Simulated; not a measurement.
Input of a run:

File input.yaml:

```yaml
crystal:
  lattice:
    - [-1.7425, 1.956, 6.344]
    - [1.7425, -1.956, 6.344]
    - [1.7425, 1.956, -6.344]
  atoms:
    - { symbol: Sr, position: [0.8524, 0.3524, 0.5] }
    - { symbol: Sr, position: [0.1476, 0.6476, 0.5] }
    - { symbol: Cu, position: [0.5, 0.0, 0.5] }
    - { symbol: O, position: [0.0, 0.0, 0.0] }
    - { symbol: O, position: [0.654, 0.154, 0.5] }
    - { symbol: O, position: [0.346, 0.846, 0.5] }
hamiltonian:
  xc: pbe
  pseudopotentials: { kind: paw }
  dispersion: d4
kpoints:
  mp_grid: { grid: [10, 10, 10] }
scf:
  occupations: { method: fermi_dirac, width: 0.05 }
output:
  forces: true
  stress: true
  write_density: true
  write_potential: true
  elf: true
  volumetric_format: npy
relax:
  f_tol: 0.01
  max_steps: 40
  cell: { stress_tol: 0.05 }
```

Potentials or basis: built-in PAW.

The run is started by

```console
$ dft run input.yaml --threads 2 --pin off --max-ram 5632MiB --backend cpu --events-out ev --progress --plain --runs-dir out
```

Q: Predict the relaxed volume.

A: 14.52 Å³/atom.

Q: Predict the band gap on the k mesh.

A: None (metal or under the smearing width).

Q: Estimate the space group after relaxing (to 0.05 Å).

A: Immm (No. 71).

Q: What does it give for the relaxed cell?

A: a = 6.831 Å, b = 6.831 Å, c = 6.831 Å, α = 150.28°, β = 146.41°, γ = 45.46°.

The path:
| step | energy change (eV) | largest force (eV/Å) | volume (Å³) |
| --- | --- | --- | --- |
| 1 | 0.0000 | 0.1673 | 86.49 |
| 2 | -0.0057 | 0.0604 | 87.09 |
| 3 | -0.0066 | 0.0064 | 87.14 |
| 4 | -0.0067 | 0.0012 | 87.10 |
| 5 | -0.0087 | 0.0013 | 87.10 |
| 6 | -0.0086 | 0.0002 | 87.15 |
| 7 | -0.0087 | 0.0002 | 87.15 |

Caveat: the plane-wave basis is chosen anew once the cell has moved, so the energies of steps on either side of that aren't comparable; the pressure holds a Pulay correction of +0.4 GPa for the finite cutoff; an odd number of electrons without spin polarisation forces a metal; a magnetic or distorted state may lie lower; the run has no spin polarisation; semilocal functionals often make such compounds metallic where correlation or magnetic order opens a gap, which also shifts bond lengths; pairwise dispersion overbinds metals, which lowers pressure and volume. With open d or f shells a metallic result of PBE can be an artefact of self-interaction; +U or a hybrid may open a gap.

Time and hardware: the PBE+D4 cell relaxation behind this (6 atoms in its input) took 1.8 min of wall time on 2 threads of AMD EPYC 7R43 (Zen 3), with a peak memory of 0.72 GiB. The host was shared, and the program was a development build.
